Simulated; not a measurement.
# ¹⁷O NMR of the central transition in YH3O3

Cell: a computed structure from the Materials Project (it need not be an observed phase).

Space group Pm (No. 6); a = 6.3669, b = 3.4844, c = 6.4628 Å, β = 118.32°.

| site | Wyckoff | site symmetry | x | y | z |
| --- | --- | --- | --- | --- | --- |
| Y1 | 1b | m | 0.3407 | 0.5000 | 0.6775 |
| Y2 | 1a | m | 0.6516 | 0.0000 | 0.3284 |
| H3 | 1b | m | 0.8466 | 0.5000 | 0.1387 |
| H4 | 1b | m | 0.2616 | 0.5000 | 0.1345 |
| H5 | 1b | m | 0.8542 | 0.5000 | 0.6944 |
| H6 | 1a | m | 0.1312 | 0.0000 | 0.8597 |
| H7 | 1a | m | 0.7297 | 0.0000 | 0.8707 |
| H8 | 1a | m | 0.1392 | 0.0000 | 0.3084 |
| O9 | 1b | m | 0.8997 | 0.5000 | 0.3069 |
| O10 | 1b | m | 0.3853 | 0.5000 | 0.0869 |
| O11 | 1b | m | 0.6819 | 0.5000 | 0.5949 |
| O12 | 1a | m | 0.0885 | 0.0000 | 0.6939 |
| O13 | 1a | m | 0.6054 | 0.0000 | 0.9177 |
| O14 | 1a | m | 0.3109 | 0.0000 | 0.4110 |

One atom of each set is listed.

All values are calculated (DFT, PBE, plane waves and PAW, scalar-relativistic, 420 eV cutoff, Γ-centred 4×7×4 k-points, Fermi–Dirac smearing 0.02 eV), not measured.

¹⁷O has I = 5/2 and Q = -25.58 mb (Pyykkö 2018); at 28.2 T its Larmor frequency is ν₀ = 162.8 MHz. Only the quadrupole interaction is simulated: positions count from each site's isotropic chemical shift, and J coupling is left out, as are shift anisotropy and dipolar coupling, which fast spinning averages.

Task: Give C_Q, η, the quadrupolar product P_Q = |C_Q|(1 + η²/3)^½, the second-order isotropic shift and the breadth of the pattern (fast magic-angle spinning) for each O site.

Result: 

| site | first shell | C_Q (MHz) | η | P_Q (MHz) | δ_QIS (ppm) | breadth (kHz) |
| --- | --- | --- | --- | --- | --- | --- |
| O9 | 1 H at 0.97 Å; also 3 Y at 2.40–2.69 Å | -7.34 | 0.05 | 7.34 | -12.2 | 4.33 |
| O10 | 1 H at 0.97 Å; also 3 Y at 2.42–2.52 Å | -7.60 | 0.05 | 7.60 | -13.1 | 4.63 |
| O11 | 1 H at 0.97 Å; also 3 Y at 2.39–2.47 Å | -7.27 | 0.09 | 7.28 | -12.0 | 4.30 |
| O12 | 1 H at 0.97 Å; also 3 Y at 2.41–2.66 Å | -7.42 | 0.04 | 7.42 | -12.5 | 4.40 |
| O13 | 1 H at 0.97 Å; also 3 Y at 2.41–2.53 Å | -7.58 | 0.03 | 7.58 | -13.0 | 4.58 |
| O14 | 1 H at 0.97 Å; also 3 Y at 2.39–2.47 Å | -7.27 | 0.08 | 7.28 | -12.0 | 4.29 |

δ_QIS = −(ν_Q²/30ν₀²)[I(I+1) − 3/4](1 + η²/3) × 10⁶ ppm with ν_Q = 3|C_Q|/[2I(2I−1)]; it falls as 1/B₀² in ppm, and the breadth as 1/B₀ in kHz.

At O9, O10, O11, O12, O13 and O14 V_zz points along its bond to H (within 4°) in each case.

Timing: the run behind this (14 atoms in its input) took 30 s on one thread of Arm Neoverse V2. Launch command: `dft run input.yaml --threads 1 --pin off --max-ram 2560MiB --backend cpu --events-out ev --progress --plain --runs-dir out`. The host was shared with other jobs. The program was a development build.
